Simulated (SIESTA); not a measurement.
Crystal: InGa3N4.

```
In Ga N
1.0
     3.30561    0.00000    0.00000
    -1.65280    2.86274    0.00000
     0.00000    0.00000   10.82516
In Ga N
1 3 4
Direct
  0.00000 0.00000 0.99853
  0.00000 0.00000 0.49822
  0.66667 0.33333 0.73801
  0.66667 0.33333 0.25949
  0.00000 0.00000 0.79518
  0.00000 0.00000 0.31644
  0.66667 0.33333 0.55597
  0.66667 0.33333 0.07996
```

The cell comes from a database or a generator and needn't be the stable form of this composition.

| Property | Result |
| --- | --- |
| Program | SIESTA 5.4.2 |
| Task | single point |
| Functional | PBEsol |
| Potentials or basis | PseudoDojo 0.4 standard (PBEsol files) |
| Basis | DZP (energy shift 0.003 Ry; two zetas on semicore shells) |
| Grid cutoff | 800 Ry |
| Energy shift | 0.003 Ry |
| k mesh | 9 × 9 × 3 |
| Occupations | fermi-dirac, width 0.05 eV |
| Spin | no spin polarisation |

On this cell: pressure -3.2 GPa; largest force 0.077 eV/Å; band gap on the k mesh 0.60 eV, direct.

The same run follows on a disturbed copy (atoms moved at random, drawn with an rms of 0.05 Å):

```
In Ga N
1.0
     3.30561    0.00000    0.00000
    -1.65280    2.86274    0.00000
     0.00000    0.00000   10.82516
In Ga N
1 3 4
Direct
  0.98795 0.99823 0.99856
  0.01603 0.99904 0.49762
  0.65635 0.32674 0.73653
  0.66902 0.33570 0.26681
  0.00843 0.99871 0.79861
  0.00576 0.00039 0.30897
  0.66882 0.33851 0.55864
  0.65838 0.32925 0.07918
```

Q: What does the disturbed cell give?

A: The energy moves by +31.6 meV/atom; pressure -2.8 GPa; largest force 2.232 eV/Å; band gap on the k mesh 0.12 eV, direct.

Forces in eV/Å, atoms in the order of the input:
```
In   0.247 -0.083  0.411
Ga  -0.532  0.104  0.007
Ga   0.502  0.203  1.209
Ga   0.161 -0.089 -2.225
N   -0.502 -0.165 -0.878
N   -0.155  0.055  1.854
N    0.435 -0.138 -1.079
N   -0.157  0.112  0.700
```

Stress tensor (GPa, compression positive):
```
-2.19  0.72 -0.60
 0.72 -2.38 -0.06
-0.60 -0.06 -3.90
```

Caveats: spin-orbit coupling is left out, which moves the levels of the heavy elements; the basis of atomic orbitals isn't converged, which shifts pressures, moduli and gaps.

Timing: of two timed runs behind this (PBEsol single point; inputs of 8 atoms), the shorter took 5.1 min of wall time and the longer 5.8 min, on one thread of Intel Xeon 6975P-C (Granite Rapids). Launch command of the longer: `siesta InGa3N4.fdf > InGa3N4.out 2>&1`. The hosts were shared with other jobs, which can slow a run.
